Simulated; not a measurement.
A relaxation computed with an electronic-structure code, from input to last step.

```yaml
crystal:
  lattice:
    - [3.4475103214, 0.0, 0.0]
    - [-1.7237551607, 2.9856315182, 0.0]
    - [0.0, 0.0, 9.3993218452]
  atoms:
    - { symbol: Ta, position: [0.0, 0.0, 0.5] }
    - { symbol: Pb, position: [0.6666666667, 0.3333333333, 0.0] }
    - { symbol: Se, position: [0.6666666667, 0.3333333333, 0.3253824525] }
    - { symbol: Se, position: [0.6666666667, 0.3333333333, 0.6746175475] }
basis:
  ecutwfc: 420
kpoints:
  mp_grid: { grid: [15, 15, 6] }
hamiltonian:
  xc: pbe
scf:
  occupations: { method: gaussian, width: 0.1 }
output:
  forces: true
  stress: true
  eigenvalues: true
relax:
  adjacent_minimum: "off"
  f_tol: 0.01
  max_steps: 30
  cell: { stress_tol: 0.1, fix: [volume] }
```

```bash
dft run input.yaml --threads 1 --pin off --max-ram 2560MiB --backend cpu --events-out ev --progress --plain --runs-dir out
```

Computed with an electronic-structure code, DFT PBE, scalar-relativistic, plane waves, PAW.

The volume is held at 0.97 times that of the relaxed cell.

Of 5 frames 4 are shown, positions in Å and forces in eV/Å; the SCF threshold varies from step to step. Steps run on the plane waves of an earlier cell, with a Pulay correction in the pressure. The basis is chosen afresh for the last frame, the zero of the energies, and at times for earlier ones too; energy and pressure step there, also at an unchanged geometry. The mark taken_back stands on steps that the optimiser undid.

```xyz
4
Lattice="3.4475 0.0000 0.0000 -1.7238 2.9856 0.0000 0.0000 0.0000 9.3993" Properties=species:S:1:pos:R:3:forces:R:3 pbc="T T T" step=1 free_energy_over_end_meV_per_atom=2.01 pressure_GPa=2.82
Ta    0.0000    0.0000    4.6997    0.0000    0.0000    0.0000
Pb    1.7238    0.9952    0.0000    0.0000    0.0000    0.0000
Se    1.7238    0.9952    3.0584    0.0000    0.0000   -0.3616
Se    1.7238    0.9952    6.3409    0.0000    0.0000    0.3616
4
Lattice="3.4394 0.0000 0.0000 -1.7197 2.9786 0.0000 0.0000 0.0000 9.4435" Properties=species:S:1:pos:R:3:forces:R:3 pbc="T T T" step=2 free_energy_over_end_meV_per_atom=3.67 pressure_GPa=0.87 taken_back
Ta    0.0000    0.0000    4.7217    0.0000    0.0000    0.0000
Pb    1.7197    0.9929    0.0000    0.0000    0.0000    0.0000
Se    1.7197    0.9929    3.0226    0.0000    0.0000    0.4471
Se    1.7197    0.9929    6.4208    0.0000    0.0000   -0.4471
4
Lattice="3.4498 0.0000 0.0000 -1.7249 2.9876 0.0000 0.0000 0.0000 9.3867" Properties=species:S:1:pos:R:3:forces:R:3 pbc="T T T" step=3 free_energy_over_end_meV_per_atom=0.02 pressure_GPa=1.91
Ta    0.0000    0.0000    4.6934    0.0000    0.0000    0.0000
Pb    1.7249    0.9959    0.0000    0.0000    0.0000    0.0000
Se    1.7249    0.9959    3.0302    0.0000    0.0000    0.0179
Se    1.7249    0.9959    6.3566    0.0000    0.0000   -0.0179
4
Lattice="3.4464 0.0000 0.0000 -1.7232 2.9846 0.0000 0.0000 0.0000 9.4056" Properties=species:S:1:pos:R:3:forces:R:3 pbc="T T T" step=5 free_energy_over_end_meV_per_atom=0.00 pressure_GPa=1.94
Ta    0.0000    0.0000    4.7028    0.0000    0.0000    0.0000
Pb    1.7232    0.9949    0.0000    0.0000    0.0000    0.0000
Se    1.7232    0.9949    3.0381    0.0000    0.0000    0.0024
Se    1.7232    0.9949    6.3675    0.0000    0.0000   -0.0024
```

The run took 3.3 min on 1 thread of Intel(R) Xeon(R) Platinum 8175M CPU @ 2.50GHz (Skylake/Cascade Lake), on a shared host, peak memory 0.72 GiB.

Spin–orbit coupling is left out, which can shift energies with elements as heavy as these. Spin polarisation was left out, and a magnetic state may lie lower.